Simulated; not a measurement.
# ZnPtF6: normal modes, part 2 of 4

Aim: for ZnPtF6, relax the cell and get the zone-centre phonons.

DFT PBEsol, scalar-relativistic, plane waves, PAW.

### Step 3. A loose first relaxation

Input file input.yaml:

```yaml
crystal:
  lattice:
    - [2.4899985904, 1.4376013564, 4.60667]
    - [-2.4899985904, 1.4376013564, 4.60667]
    - [0.0, -2.8752027129, 4.60667]
  atoms:
    - { symbol: Zn, position: [0.5, 0.5, 0.5] }
    - { symbol: Pt, position: [0.0, 0.0, 0.0] }
    - { symbol: F, position: [0.234, 0.644, 0.867] }
    - { symbol: F, position: [0.867, 0.234, 0.644] }
    - { symbol: F, position: [0.644, 0.867, 0.234] }
    - { symbol: F, position: [0.766, 0.356, 0.133] }
    - { symbol: F, position: [0.133, 0.766, 0.356] }
    - { symbol: F, position: [0.356, 0.133, 0.766] }
basis:
  ecutwfc: 420
kpoints:
  mp_grid: { grid: [6, 6, 6] }
hamiltonian:
  xc: pbesol
scf:
  occupations: { method: gaussian, width: 0.1 }
output:
  forces: true
  stress: true
  eigenvalues: true
relax:
  adjacent_minimum: "off"
  f_tol: 0.05
  max_steps: 80
  cell: { stress_tol: 0.5 }
```

Started as:

```sh
dft run input.yaml --threads 2 --pin off --max-ram 5120MiB --backend cpu --events-out ev --progress --plain --runs-dir out
```

Standard output:

```text
Warning: RAYON_NUM_THREADS=2 ignored (pool sized by the plan → 2); use --threads N
Engine: dft, aarch64-unknown-linux-gnu
Pseudopotentials: kind: paw
Pseudopotential: Zn, paw, valence charge 12, recommended cutoff 420 eV (normal), Zn.paw
Pseudopotential: Pt, paw, valence charge 18, recommended cutoff 420 eV (normal), Pt.paw
Pseudopotential: F, paw, valence charge 7, recommended cutoff 420 eV (normal), F.paw
Functional definition: PBEsol
  exchange = pbesol_x
  correlation = pbesol_c
Crystal: 8 atoms, lattice volume = 98.941 Å³
Basis set: ecut = 420 eV, 1899 PW (Γ), exchange–correlation on 80×80×80 points (8 copies of the dense FFT grid, shifted against one another)
Bands: 44, of which v1, the nominal top of the filled ones, is band 36 counted from 1 (35 counted from 0)
Symmetry: 6 space group operations
Space group: R-3 (ITA 148), of the structure as read, at distance tolerance 4.6e-5 Å
k-points: 40 of 216
Non-local potential: Zn, projectors of the file, l = 0: 2, l = 1: 2, l = 2: 3, l = 3: 1
Non-local potential: Pt, projectors of the file, l = 0: 3, l = 1: 2, l = 2: 2, l = 3: 1
Non-local potential: F, projectors of the file, l = 0: 2, l = 1: 2, l = 2: 1
PAW form: soft (Blöchl's): semilocal exchange-correlation on the pseudo side does not see the compensation charge
PAW frozen core: Zn, regenerated for the run's functional, and the local potential with it (the file was generated under x = pbe(κ = 0.804, μ = 0.2195149727645171), c = pbe(β = 0.06672455060314922))
PAW frozen core: Pt, regenerated for the run's functional, and the local potential with it (the file was generated under x = pbe(κ = 0.804, μ = 0.2195149727645171), c = pbe(β = 0.06672455060314922))
PAW frozen core: F, regenerated for the run's functional, and the local potential with it (the file was generated under x = pbe(κ = 0.804, μ = 0.2195149727645171), c = pbe(β = 0.06672455060314922))
PAW one-centre angular grid: Zn, 590 points (default); XC on 64 Gauss nodes
PAW one-centre angular grid: Pt, 590 points (default); XC on 64 Gauss nodes
PAW one-centre angular grid: F, 110 points (default); XC on 64 Gauss nodes
Initial density: superposition of atomic densities (neutral atoms: chi_scale 0, normalization atom), corrected by the library's trained network
Initial wavefunctions: pseudopotential atomic-orbital guess
Functional: x = pbesol(κ = 0.804, μ = 0.12345679012345678), c = pbesol(β = 0.046)
SCF iter   1: F=—  HF=-20463.952730 eV  |F-HF|=—  |Δ(HF+E_count)|=         —  Δρ=1.56e-2  dr2=1.39e-1  ethr=1.77e-3  ⟨swp⟩=6.2  Hψ=7034  notcnv=0  defer=14
preconditioner: auto → Resta (q_TF=auto, 2.588 Å⁻¹)  ε∞=4.5  [insulator: Δε(μ)=2.214 eV  Ē_g=16.017 eV  σ=0.100 eV  W_gap=1.00  n_scr=26 (ndim 8)  ℏωp=29.9 eV  f_vac=0.208  D(μ)=0.00/eV (n_scr^D=0)  ε∞_Penn≈4.5]
SCF iter   2: F=—  HF=-20463.913873 eV  |F-HF|=—  |Δ(HF+E_count)|=   3.89e-2  Δρ=2.96e-3  dr2=6.44e-3  ethr=1.93e-4  ⟨swp⟩=2.0  Hψ=3209  notcnv=0  defer=128
SCF iter   3: F=—  HF=-20463.913011 eV  |F-HF|=—  |Δ(HF+E_count)|=   8.62e-4  Δρ=1.30e-3  dr2=9.01e-4  ethr=8.95e-6  ⟨swp⟩=2.3  Hψ=2602  notcnv=0  defer=128
SCF iter   4: F=—  HF=-20463.913121 eV  |F-HF|=—  |Δ(HF+E_count)|=   1.09e-4  Δρ=4.37e-4  dr2=1.25e-4  ethr=1.25e-6  ⟨swp⟩=3.0  Hψ=2764  notcnv=0  defer=128
SCF iter   5: F=—  HF=-20463.913161 eV  |F-HF|=—  |Δ(HF+E_count)|=   4.02e-5  Δρ=2.07e-4  dr2=2.25e-5  ethr=1.74e-7  ⟨swp⟩=2.0  Hψ=2596  notcnv=0  defer=128
SCF iter   6: F=—  HF=-20463.913151 eV  |F-HF|=—  |Δ(HF+E_count)|=   9.42e-6  Δρ=4.58e-5  dr2=1.66e-6  ethr=3.13e-8  ⟨swp⟩=2.0  Hψ=2576  notcnv=0  defer=128
SCF iter   7: F=-20463.913155 eV  HF=-20463.913154 eV  |F-HF|=1.48e-7  |Δ(HF+E_count)|=   2.99e-6  Δρ=7.69e-6  dr2=8.00e-8  ethr=1.39e-10  ⟨swp⟩=8.1  Hψ=8775  notcnv=0
SCF 1 converged in 7 iterations: F = -20463.913155 eV  dr2 = 8.00e-8
relax step   1: F+E_penalty+E_count = -20463.91315461 eV  Δ(F+E_penalty+E_count) = +0.000e0 eV  max|allowed force component| = 9.402e-1 eV/Å  Δτ_max = 0.0000 Å  P = +11.949 GPa  Ω = 98.941 Å³  (7 SCF iters, dr2 threshold 1.00e-7 eV, accepted)
Crystal: 8 atoms, lattice volume = 102.624 Å³
Basis set: ecut = 420 eV, 2031 PW (Γ), exchange–correlation on 80×80×80 points (8 copies of the dense FFT grid, shifted against one another)
Initial density: handed on by an earlier stage of this run
Initial wavefunctions: those handed on with the density
iter 1 solved again at ethr=8.31e-5 eV; its pass at ethr=3.10e-3 eV (dr2=5.98e-2 eV) is discarded
SCF iter   1: F=—  HF=-20464.205909 eV  |F-HF|=—  |Δ(HF+E_count)|=         —  Δρ=1.39e-2  dr2=5.89e-2  ethr=8.31e-5  ⟨swp⟩=1.8  Hψ=7795  notcnv=0
preconditioner: auto → Resta (q_TF=auto, 2.572 Å⁻¹)  ε∞=4.5  [insulator: Δε(μ)=2.009 eV  Ē_g=15.592 eV  σ=0.100 eV  W_gap=1.00  n_scr=26 (ndim 8)  ℏωp=29.3 eV  f_vac=0.216  D(μ)=0.00/eV (n_scr^D=0)  ε∞_Penn≈4.5]
SCF iter   2: F=—  HF=-20464.192680 eV  |F-HF|=—  |Δ(HF+E_count)|=   1.32e-2  Δρ=5.84e-3  dr2=8.54e-3  ethr=8.17e-5  ⟨swp⟩=2.0  Hψ=2710  notcnv=0
SCF iter   3: F=—  HF=-20464.191268 eV  |F-HF|=—  |Δ(HF+E_count)|=   1.41e-3  Δρ=2.65e-3  dr2=2.41e-3  ethr=1.19e-5  ⟨swp⟩=2.0  Hψ=2775  notcnv=0
SCF iter   4: F=—  HF=-20464.191048 eV  |F-HF|=—  |Δ(HF+E_count)|=   2.20e-4  Δρ=6.11e-4  dr2=1.95e-4  ethr=3.35e-6  ⟨swp⟩=2.5  Hψ=3090  notcnv=0
SCF iter   5: F=—  HF=-20464.191085 eV  |F-HF|=—  |Δ(HF+E_count)|=   3.67e-5  Δρ=2.31e-4  dr2=6.19e-5  ethr=2.70e-7  ⟨swp⟩=2.0  Hψ=2981  notcnv=0
SCF iter   6: F=—  HF=-20464.191088 eV  |F-HF|=—  |Δ(HF+E_count)|=   2.84e-6  Δρ=1.12e-4  dr2=1.03e-5  ethr=8.60e-8  ⟨swp⟩=2.0  Hψ=2634  notcnv=0
SCF iter   7: F=—  HF=-20464.191094 eV  |F-HF|=—  |Δ(HF+E_count)|=   5.79e-6  Δρ=2.52e-5  dr2=9.70e-7  ethr=1.42e-8  ⟨swp⟩=2.0  Hψ=2454  notcnv=0
SCF iter   8: F=-20464.191096 eV  HF=-20464.191095 eV  |F-HF|=2.22e-7  |Δ(HF+E_count)|=   1.69e-6  Δρ=9.68e-6  dr2=1.18e-7  ethr=1.11e-9  ⟨swp⟩=7.1  Hψ=7344  notcnv=0
SCF 2 converged in 8 iterations: F = -20464.191096 eV  dr2 = 1.18e-7
relax step   2: F+E_penalty+E_count = -20464.19109561 eV  Δ(F+E_penalty+E_count) = -2.779e-1 eV  max|allowed force component| = 2.920e-1 eV/Å  Δτ_max = 0.0365 Å  P = +2.964 GPa  Ω = 102.624 Å³  energy of the carried Pulay correction = -1.950e-2 eV  (8 SCF iters, dr2 threshold 8.00e-7 eV, accepted)
Crystal: 8 atoms, lattice volume = 102.524 Å³
Basis set: ecut = 420 eV, 2001 PW (Γ), exchange–correlation on 80×80×80 points (8 copies of the dense FFT grid, shifted against one another)
iter 1 solved again at ethr=1.33e-4 eV; its pass at ethr=3.10e-3 eV (dr2=9.58e-2 eV) is discarded
SCF iter   1: F=—  HF=-20464.299307 eV  |F-HF|=—  |Δ(HF+E_count)|=         —  Δρ=2.17e-2  dr2=9.83e-2  ethr=1.33e-4  ⟨swp⟩=2.1  Hψ=7858  notcnv=0
preconditioner: auto → Resta (q_TF=auto, 2.572 Å⁻¹)  ε∞=4.6  [insulator: Δε(μ)=1.976 eV  Ē_g=15.427 eV  σ=0.100 eV  W_gap=1.00  n_scr=26 (ndim 8)  ℏωp=29.3 eV  f_vac=0.194  D(μ)=0.00/eV (n_scr^D=0)  ε∞_Penn≈4.6]
SCF iter   2: F=—  HF=-20464.280459 eV  |F-HF|=—  |Δ(HF+E_count)|=   1.88e-2  Δρ=9.79e-3  dr2=1.72e-2  ethr=1.33e-4  ⟨swp⟩=2.1  Hψ=2917  notcnv=0
SCF iter   3: F=—  HF=-20464.279529 eV  |F-HF|=—  |Δ(HF+E_count)|=   9.30e-4  Δρ=3.45e-3  dr2=2.78e-3  ethr=2.39e-5  ⟨swp⟩=2.8  Hψ=3050  notcnv=0
SCF iter   4: F=—  HF=-20464.279478 eV  |F-HF|=—  |Δ(HF+E_count)|=   5.14e-5  Δρ=6.22e-4  dr2=8.24e-5  ethr=3.86e-6  ⟨swp⟩=2.1  Hψ=2657  notcnv=0
SCF iter   5: F=—  HF=-20464.279507 eV  |F-HF|=—  |Δ(HF+E_count)|=   2.92e-5  Δρ=7.56e-5  dr2=4.22e-6  ethr=1.14e-7  ⟨swp⟩=1.9  Hψ=2443  notcnv=0
SCF iter   6: F=-20464.279509 eV  HF=-20464.279509 eV  |F-HF|=2.76e-7  |Δ(HF+E_count)|=   2.10e-6  Δρ=2.64e-5  dr2=5.59e-7  ethr=1.11e-9  ⟨swp⟩=6.9  Hψ=8524  notcnv=0
SCF 3 converged in 6 iterations: F = -20464.279509 eV  dr2 = 5.59e-7
relax step   3: F+E_penalty+E_count = -20464.27950930 eV  Δ(F+E_penalty+E_count) = -8.841e-2 eV  max|allowed force component| = 1.568e-1 eV/Å  Δτ_max = 0.0704 Å  P = -0.533 GPa  Ω = 102.524 Å³  energy of the carried Pulay correction = -1.898e-2 eV  (6 SCF iters, dr2 threshold 8.00e-7 eV, accepted)
Crystal: 8 atoms, lattice volume = 100.131 Å³
Basis set: ecut = 420 eV, 1923 PW (Γ), exchange–correlation on 80×80×80 points (8 copies of the dense FFT grid, shifted against one another)
iter 1 solved again at ethr=1.30e-4 eV; its pass at ethr=3.10e-3 eV (dr2=9.36e-2 eV) is discarded
SCF iter   1: F=—  HF=-20464.335410 eV  |F-HF|=—  |Δ(HF+E_count)|=         —  Δρ=2.12e-2  dr2=9.46e-2  ethr=1.30e-4  ⟨swp⟩=2.1  Hψ=8098  notcnv=0
preconditioner: auto → Resta (q_TF=auto, 2.582 Å⁻¹)  ε∞=4.7  [insulator: Δε(μ)=2.043 eV  Ē_g=15.419 eV  σ=0.100 eV  W_gap=1.00  n_scr=26 (ndim 8)  ℏωp=29.7 eV  f_vac=0.165  D(μ)=0.00/eV (n_scr^D=0)  ε∞_Penn≈4.7]
SCF iter   2: F=—  HF=-20464.317213 eV  |F-HF|=—  |Δ(HF+E_count)|=   1.82e-2  Δρ=9.71e-3  dr2=1.66e-2  ethr=1.30e-4  ⟨swp⟩=2.1  Hψ=2835  notcnv=0
SCF iter   3: F=—  HF=-20464.315797 eV  |F-HF|=—  |Δ(HF+E_count)|=   1.42e-3  Δρ=3.65e-3  dr2=2.89e-3  ethr=2.30e-5  ⟨swp⟩=2.3  Hψ=2976  notcnv=0
SCF iter   4: F=—  HF=-20464.315692 eV  |F-HF|=—  |Δ(HF+E_count)|=   1.05e-4  Δρ=5.76e-4  dr2=1.05e-4  ethr=4.02e-6  ⟨swp⟩=2.1  Hψ=2622  notcnv=0
SCF iter   5: F=—  HF=-20464.315741 eV  |F-HF|=—  |Δ(HF+E_count)|=   4.88e-5  Δρ=2.11e-4  dr2=3.97e-5  ethr=1.46e-7  ⟨swp⟩=2.0  Hψ=2960  notcnv=0
SCF iter   6: F=—  HF=-20464.315719 eV  |F-HF|=—  |Δ(HF+E_count)|=   2.13e-5  Δρ=8.36e-5  dr2=3.86e-6  ethr=5.51e-8  ⟨swp⟩=2.0  Hψ=2650  notcnv=0
SCF iter   7: F=-20464.315722 eV  HF=-20464.315722 eV  |F-HF|=3.75e-7  |Δ(HF+E_count)|=   2.38e-6  Δρ=2.02e-5  dr2=3.27e-7  ethr=1.11e-9  ⟨swp⟩=7.2  Hψ=7706  notcnv=0
SCF 4 converged in 7 iterations: F = -20464.315722 eV  dr2 = 3.27e-7
relax step   4: F+E_penalty+E_count = -20464.31572219 eV  Δ(F+E_penalty+E_count) = -3.621e-2 eV  max|allowed force component| = 1.199e-1 eV/Å  Δτ_max = 0.0696 Å  P = -0.940 GPa  Ω = 100.131 Å³  energy of the carried Pulay correction = -6.380e-3 eV  (7 SCF iters, dr2 threshold 8.00e-7 eV, accepted)
Crystal: 8 atoms, lattice volume = 99.715 Å³
iter 1 solved again at ethr=1.43e-6 eV; its pass at ethr=3.10e-3 eV (dr2=1.03e-3 eV) is discarded
SCF iter   1: F=—  HF=-20464.321484 eV  |F-HF|=—  |Δ(HF+E_count)|=         —  Δρ=2.41e-3  dr2=1.04e-3  ethr=1.43e-6  ⟨swp⟩=2.8  Hψ=7583  notcnv=0
preconditioner: auto → Resta (q_TF=auto, 2.584 Å⁻¹)  ε∞=4.7  [insulator: Δε(μ)=2.106 eV  Ē_g=15.469 eV  σ=0.100 eV  W_gap=1.00  n_scr=26 (ndim 8)  ℏωp=29.7 eV  f_vac=0.163  D(μ)=0.00/eV (n_scr^D=0)  ε∞_Penn≈4.7]
SCF iter   2: F=—  HF=-20464.321351 eV  |F-HF|=—  |Δ(HF+E_count)|=   1.33e-4  Δρ=1.16e-3  dr2=2.13e-4  ethr=1.43e-6  ⟨swp⟩=3.0  Hψ=2983  notcnv=0
SCF iter   3: F=—  HF=-20464.321352 eV  |F-HF|=—  |Δ(HF+E_count)|=   2.57e-7  Δρ=2.89e-4  dr2=4.59e-5  ethr=2.96e-7  ⟨swp⟩=2.0  Hψ=2769  notcnv=0
SCF iter   4: F=—  HF=-20464.321338 eV  |F-HF|=—  |Δ(HF+E_count)|=   1.33e-5  Δρ=7.25e-5  dr2=2.41e-6  ethr=6.37e-8  ⟨swp⟩=2.0  Hψ=2715  notcnv=0
SCF iter   5: F=-20464.321339 eV  HF=-20464.321339 eV  |F-HF|=6.42e-7  |Δ(HF+E_count)|=   1.12e-6  Δρ=3.09e-5  dr2=7.92e-7  ethr=1.11e-9  ⟨swp⟩=5.7  Hψ=7458  notcnv=0
SCF 5 converged in 5 iterations: F = -20464.321339 eV  dr2 = 7.92e-7
relax step   5: F+E_penalty+E_count = -20464.32133871 eV  Δ(F+E_penalty+E_count) = -5.617e-3 eV  max|allowed force component| = 4.771e-3 eV/Å  Δτ_max = 0.0067 Å  P = -0.187 GPa  Ω = 99.715 Å³  energy of the carried Pulay correction = -4.156e-3 eV  (5 SCF iters, dr2 threshold 8.00e-7 eV, accepted)
Initial wavefunctions: pseudopotential atomic-orbital guess (no wavefunctions were taken with the density)
iter 1 solved again at ethr=1.71e-7 eV; its pass at ethr=3.10e-3 eV (dr2=1.23e-4 eV) is discarded
SCF iter   1: F=—  HF=-20464.326086 eV  |F-HF|=—  |Δ(HF+E_count)|=         —  Δρ=2.05e-4  dr2=3.20e-6  ethr=1.71e-7  ⟨swp⟩=3.0  Hψ=11197  notcnv=0
preconditioner: auto → Resta (q_TF=auto, 2.584 Å⁻¹)  ε∞=4.7  [insulator: Δε(μ)=2.107 eV  Ē_g=15.465 eV  σ=0.100 eV  W_gap=1.00  n_scr=26 (ndim 8)  ℏωp=29.7 eV  f_vac=0.164  D(μ)=0.00/eV (n_scr^D=0)  ε∞_Penn≈4.7]
SCF iter   2: F=—  HF=-20464.326387 eV  |F-HF|=—  |Δ(HF+E_count)|=   3.01e-4  Δρ=1.03e-4  dr2=8.94e-7  ethr=4.44e-9  ⟨swp⟩=2.0  Hψ=2629  notcnv=0
SCF iter   3: F=—  HF=-20464.326490 eV  |F-HF|=—  |Δ(HF+E_count)|=   1.03e-4  Δρ=2.06e-5  dr2=2.02e-7  ethr=1.24e-9  ⟨swp⟩=2.0  Hψ=2707  notcnv=0
SCF iter   4: F=—  HF=-20464.326491 eV  |F-HF|=—  |Δ(HF+E_count)|=   1.16e-6  Δρ=3.42e-6  dr2=1.12e-8  ethr=2.80e-10  ⟨swp⟩=2.2  Hψ=2721  notcnv=0
SCF iter   5: F=-20464.326491 eV  HF=-20464.326491 eV  |F-HF|=1.01e-8  |Δ(HF+E_count)|=   7.00e-9  Δρ=1.52e-6  dr2=3.68e-9  ethr=1.11e-11  ⟨swp⟩=4.6  Hψ=6124  notcnv=0
SCF 6 converged in 5 iterations: F = -20464.326491 eV  dr2 = 3.68e-9
relax step   6: F+E_penalty+E_count = -20464.32649116 eV  Δ(F+E_penalty+E_count) = -5.152e-3 eV  max|allowed force component| = 4.992e-3 eV/Å  Δτ_max = 0.0000 Å  P = -0.085 GPa  Ω = 99.715 Å³  stress off target by 1.60e-1 GPa  SCF on the basis re-selected at this cell (its energy is not comparable with the rows above)  (5 SCF iters)
basis re-selected at this cell: Δ(F+E_penalty+E_count) = -5.152e-3 eV, ΔP = +0.102 GPa vs the last step (what re-selecting the basis moved, of the pressure what is left beyond the Pulay correction that the steps carried, after the strain that the cell walked since its last selection, with what the two solves' SCF thresholds leave and, on support functions, any second-order correction that the steps lacked; it is no measure of the basis error at this ecutwfc). This SCF's stress stands 1.60e-1 GPa from its target on what of the cell is left free (relax.cell.stress_tol is 5.00e-1 GPa) and its largest allowed force component is 4.99e-3 eV/Å (relax.f_tol is 5.00e-2 eV/Å): within both
SCF converged after 5 iterations
Free energy (F): -20464.326491 eV
Harris-Foulkes:  -20464.326491 eV  (|F-HF|=1.01e-8)
Internal energy: -20464.326491 eV  (E = F + TS)
E sigma→0 (E₀):  -20464.326491 eV
Fermi energy:    5.591147 eV
--- Per-component energies (eV) ---
  E_band       = -651.180153
  E_kinetic    = 1992.579233
  E_local      = -8073.826301  (includes V_loc(G=0)·N_el)
  E_nonlocal   = 1271.583254
  E_hartree    = 3101.696263
  E_xc         = -858.934835
  E_vxc        = -951.904403  (∫ρ·V_xc dr)
  E_paw        = -12275.640114  (= ΣΔE_a)
  E_vpaw       = -1093.013658  (= ΣTr[D̂ρ^β])
  E_aug_tail   = 0.011680  (compensation charges beyond the density's cutoff)
  E_ewald      = -5623.134663
  E_core_change = 1.338992  (= ΣΔE_core)
  E_smearing   = -0.000000  (= −TS)
  E_closure    = -0.000000  (closes the sum)
  Σ components = -20464.326491   (vs F -20464.326491, Δ=0.00e0)
--- Forces (eV/Å), atoms counted from 1 ---
  atom   1  Zn     0.00000000     0.00000000     0.00000000
  atom   2  Pt     0.00000000     0.00000000     0.00000000
  atom   3  F     -0.00237722     0.00439213    -0.00357900
  atom   4  F     -0.00261509    -0.00425480    -0.00357900
  atom   5  F      0.00499231    -0.00013734    -0.00357900
  atom   6  F      0.00237722    -0.00439213     0.00357900
  atom   7  F      0.00261509     0.00425480     0.00357900
  atom   8  F     -0.00499231     0.00013734     0.00357900
  max |Σ_I F_I| component: 3.47e-18 eV/Å
--- Stress (GPa, compression-positive) ---
       -0.046686      -0.000001      -0.000000
        0.000001      -0.046686       0.000000
       -0.000000       0.000000      -0.160314
  P = ⅓ Tr σ = -0.0846 GPa (-0.846 kbar)
--- Band table (eV; the first three rows and the last of 40) ---
  k-point 0: bands = ["-94.6115", "-48.7627", "-48.7383", "-48.7383", "-18.2803", "-17.6158", "-17.6158", "-17.4105", "-17.3425", "-17.3425", "-2.5980", "-2.5980", "-2.5451", "-1.2204", "-1.2204", "-1.1738", "-0.5988", "-0.5988", "-0.1572", "0.4488", "0.5573", "0.5573", "0.9302", "0.9302", "1.0311", "1.4396", "1.8123", "1.8123", "2.1348", "2.1724", "2.1724", "2.4425", "2.4425", "4.1180", "4.3781", "4.3781", "7.4097", "7.4097", "8.7683", "14.7417", "15.1140", "16.6164", "16.6164", "17.7033"]
  k-point 1: bands = ["-94.6115", "-48.7627", "-48.7383", "-48.7383", "-18.2247", "-17.6298", "-17.6195", "-17.4148", "-17.3810", "-17.3457", "-2.5523", "-2.5375", "-2.4488", "-1.2138", "-1.1867", "-1.1093", "-0.7678", "-0.6907", "-0.4589", "0.3866", "0.4344", "0.5139", "1.0113", "1.0617", "1.3917", "1.5392", "1.7349", "1.8548", "1.9678", "2.0850", "2.1636", "2.4807", "2.5491", "4.1440", "4.2960", "4.3635", "7.3033", "7.3411", "9.1970", "14.1977", "15.4500", "16.2764", "16.6237", "17.4574"]
  k-point 2: bands = ["-94.6115", "-48.7627", "-48.7384", "-48.7383", "-18.0803", "-17.6566", "-17.6260", "-17.5418", "-17.3789", "-17.3481", "-2.4651", "-2.3954", "-2.1820", "-1.2908", "-1.1628", "-1.0013", "-0.9507", "-0.7934", "-0.6994", "0.1153", "0.1231", "0.1604", "1.1928", "1.2824", "1.6131", "1.7148", "1.7764", "1.8798", "1.9367", "2.1062", "2.2045", "2.5826", "2.6859", "4.0687", "4.1442", "4.3569", "7.0677", "7.2160", "10.2418", "13.1425", "15.7319", "16.0056", "16.2469", "17.2758"]
  k-point 39: bands = ["-94.6116", "-48.7628", "-48.7383", "-48.7383", "-17.9965", "-17.7289", "-17.6172", "-17.6172", "-17.3415", "-17.3415", "-2.4441", "-2.4441", "-1.6508", "-1.2448", "-1.2448", "-1.2229", "-0.6479", "-0.6138", "-0.6138", "-0.1901", "-0.1802", "-0.1802", "1.2879", "1.3602", "1.3602", "1.4696", "1.6580", "2.0747", "2.0747", "2.1155", "2.1155", "2.7359", "2.7359", "4.2178", "4.2465", "4.2465", "7.0344", "7.0344", "10.9428", "11.7565", "16.0058", "17.0043", "17.0043", "17.0081"]
--- Relaxed structure (5 steps of the walk, 5 accepted, 1 SCFs on fresh bases) ---
  F+E_penalty+E_count = -20464.32649116 eV   max|allowed force component| = 4.992e-3 eV/Å   (the final SCF, on the basis selected at the relaxed cell)
  cell:  # Å, volume = 99.7145 Å³
    - [2.506072204320594, 1.4468814617565515, 4.583325546696949]
    - [-2.506072204320594, 1.4468814617565515, 4.583325546696949]
    - [-1.3857275481663556e-18, -2.89376292356285, 4.5833255466812455]
  atoms:
    - { symbol: Zn, position: [0.5, 0.5, 0.49999999999999994] }
    - { symbol: Pt, position: [1.0319535836589796e-18, -3.6139939467160424e-19, -7.205670967198921e-19] }
    - { symbol: F, position: [0.24192783180803745, 0.6105809760355339, 0.9008874165218193] }
    - { symbol: F, position: [0.9008874165218193, 0.2419278318080375, 0.6105809760355336] }
    - { symbol: F, position: [0.6105809760355339, 0.9008874165218193, 0.2419278318080375] }
    - { symbol: F, position: [0.7580721681919627, 0.38941902396446626, 0.0991125834781808] }
    - { symbol: F, position: [0.09911258347818092, 0.7580721681919627, 0.3894190239644664] }
    - { symbol: F, position: [0.38941902396446637, 0.09911258347818086, 0.7580721681919625] }
```

It took 38 s on 2 threads of Arm Neoverse V1, shared host; peak memory 0.49 GiB.

Relaxation path:

```csv
step,E - E(step 1) (eV/cell),largest force component (eV/Å),pressure (GPa),volume (Å³)
1,0.0000,0.9402,11.95,98.94
2,-0.2779,0.2920,2.96,102.62
3,-0.3664,0.1568,-0.53,102.52
4,-0.4026,0.1199,-0.94,100.13
5,-0.4082,0.0048,-0.19,99.71
6,-0.4133,0.0050,-0.08,99.71
```

Step 1 is the start. Step 6 repeats the geometry before it on a plane-wave basis chosen anew for that cell, so its energy need not be comparable with the rows above.

Lengths and angles in the start's conventional setting:

|  | before | after | change |
| --- | --- | --- | --- |
| a (Å) | 4.980 | 5.012 | +0.6 % |
| b (Å) | 4.980 | 5.012 | +0.6 % |
| c (Å) | 13.820 | 13.750 | -0.5 % |
| volume (Å³/atom) | 12.37 | 12.46 | +0.8 % |
| shortest distance (Å) | 1.892 | 1.946 | +2.8 % |
| space group (0.01 Å) | R-3 | R-3 | same |

The run keeps the 6 symmetry operations of the start, so it could not have lowered the symmetry.

(Continued in part 3 of 4.)
